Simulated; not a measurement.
Density of states of YNi5 (P6/mmm, a = 4.887 Å, b = 4.887 Å, c = 3.960 Å, α = 90.00°, β = 90.00°, γ = 120.00°), in states per eV and primitive cell, averaged over bins of 0.4 eV. All numbers below come from DFT PBE, scalar-relativistic, plane waves, PAW.

Cutoff 420 eV; k points 9×9×10 on the computed 6-atom cell (Γ-centred); Gaussian smearing, width 0.10 eV; collinear spin from starting moments 0 0.42 0.42 0.42 0.32 0.32 μB.

The cell is relaxed at this level. The states (both spins) are summed by tetrahedra on a 14×14×15 mesh at the self-consistent density. Energies are bin centres; the table starts no lower than −8 eV and ends at 6 eV, or lower where the solved bands end.

It is a metal at this level.

```
E − E_F (eV) total Ni 3d down Ni 3d up Y 4d down Y 4d up Ni 4s up Ni 4s down
       -7.75   0.15        0.00      0.00       0.00     0.00      0.05        0.06
       -7.35   0.36        0.01      0.01       0.00     0.00      0.13        0.14
       -6.95   0.52        0.01      0.01       0.00     0.00      0.20        0.20
       -6.55   0.70        0.02      0.02       0.01     0.01      0.27        0.27
       -6.15   1.01        0.04      0.04       0.02     0.02      0.39        0.39
       -5.75   0.98        0.05      0.06       0.03     0.03      0.37        0.37
       -5.35   1.22        0.07      0.09       0.08     0.07      0.41        0.41
       -4.95   1.50        0.12      0.16       0.12     0.12      0.44        0.44
       -4.55   1.69        0.19      0.34       0.12     0.14      0.41        0.37
       -4.15   2.89        0.69      1.02       0.15     0.12      0.36        0.39
       -3.75   4.27        0.95      1.89       0.12     0.18      0.48        0.39
       -3.35   8.79        2.56      3.97       0.28     0.27      0.51        0.62
       -2.95  12.26        4.17      6.42       0.30     0.27      0.24        0.36
       -2.55  13.64        5.95      6.39       0.31     0.21      0.20        0.19
       -2.15  14.76        6.47      6.80       0.22     0.29      0.28        0.18
       -1.75  14.82        7.53      5.40       0.36     0.28      0.25        0.31
       -1.35  10.28        4.01      5.18       0.28     0.20      0.10        0.16
       -0.95  17.15        5.93     10.42       0.20     0.19      0.12        0.09
       -0.55  17.88       10.50      6.50       0.20     0.14      0.19        0.13
       -0.15   8.24        4.41      3.02       0.14     0.10      0.17        0.16
        0.25   5.26        3.57      0.64       0.17     0.19      0.17        0.15
        0.65   2.35        0.65      0.50       0.21     0.28      0.18        0.12
        1.05   2.78        0.63      0.54       0.30     0.40      0.22        0.18
        1.45   4.21        0.78      0.72       0.61     0.88      0.31        0.21
        1.85   4.16        0.81      0.40       0.99     0.81      0.13        0.24
        2.25   2.16        0.29      0.20       0.48     0.44      0.07        0.08
        2.65   2.52        0.25      0.23       0.52     0.62      0.11        0.08
        3.05   3.13        0.31      0.22       0.89     0.77      0.08        0.11
        3.45   1.76        0.14      0.11       0.49     0.49      0.05        0.05
        3.85   2.76        0.20      0.16       0.91     0.90      0.08        0.09
        4.25   1.76        0.10      0.08       0.58     0.57      0.08        0.08
        4.65   2.22        0.10      0.09       0.64     0.65      0.13        0.13
        5.05   2.62        0.10      0.09       0.64     0.65      0.19        0.19
        5.45   2.22        0.07      0.06       0.49     0.50      0.16        0.17
```

The columns after the total are the main Löwdin projections on the occupied valence shells of the potentials; 2 others are left out. The rest of the total lies in those, in shells that are empty in the free atom, which aren't projected, and between the atoms.

Only this magnetic start was tried.

Cost: 1 run of about 3.1 core-minutes, on Arm Neoverse V2 (shared hosts).